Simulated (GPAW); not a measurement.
Runs of GPAW 26.7.0 on Te2Pd (Merenskyite). The structure is trigonal, space group P-3m1 (No. 164). The conventional cell has a = 4.037 Å, b = 4.037 Å, c = 5.126 Å, α = 90.00°, β = 90.00°, γ = 120.00°. Te (site symmetry 3m) has 3 Pd at 2.66 Å as nearest neighbours. Pd (site symmetry -3m) is surrounded by 6 Te at 2.66 Å. 

| task | level | potentials or basis | spin | cell | band path | band points | spin axis theta (degrees) | spin axis phi (degrees) | data set | pressure (GPa) | largest force (eV/Å) |
| --- | --- | --- | --- | --- | --- | --- | --- | --- | --- | --- | --- |
| band structure | r2SCAN | GPAW PAW data sets (gpaw-data 1.2.1), pw | SOC, no magnetisation | as given | GMKGALHA,LM,KH | 60 | 0 | 0 | - | (b) | 0.82 |
| band structure | PBE | JTH PAW 2.0, PBE, pw | off | as given | GMKGALHA,LM,KH | 100 | - | - | Pd jth, Te jth | 7.8 | 1.09 |
| relaxation of cell and atoms | PBEsol | PAW data sets generated in the run's folder for this functional, pw | off | relaxed | - | - | - | - | - | 0.0 | - |
| band structure | PBEsol | PAW data sets generated in the run's folder for this functional, pw | SOC, no magnetisation | as given | GMKGALHA,LM,KH | 100 | 90 | 0 | - | 1.8 | (a) |

Alike in all rows: k mesh 6 × 6 × 4; cutoff (eV) 600; smearing fermi-dirac 0.05 eV.

Estimate the missing entries.

(a) 0.68; (b) 5.2.

Caveats: the cell's inner coordinates are idealised or old, which leaves forces on the atoms (some runs); spin-orbit coupling was added after a scalar SCF, so levels and gaps hold it while energy, forces, pressure and moments don't (some runs); the PAW data sets were made with another functional, which shifts forces and pressure a little (some runs); the program truncates these outside data sets (some runs); the real-space grid changes only in steps as the cell moves (some runs).

The runs don't all hold the same shells in valence.

Wall-clock times with 3 atoms in the input: PBEsol band structure, 1.8 min; PBE band structure, 3.1 min; r2SCAN band structure, 4.1 min; PBEsol cell relaxation, 5.4 min. They ran on one thread of Arm Neoverse V2. This isn't a like-for-like benchmark. The hosts were shared, so the times are rough.
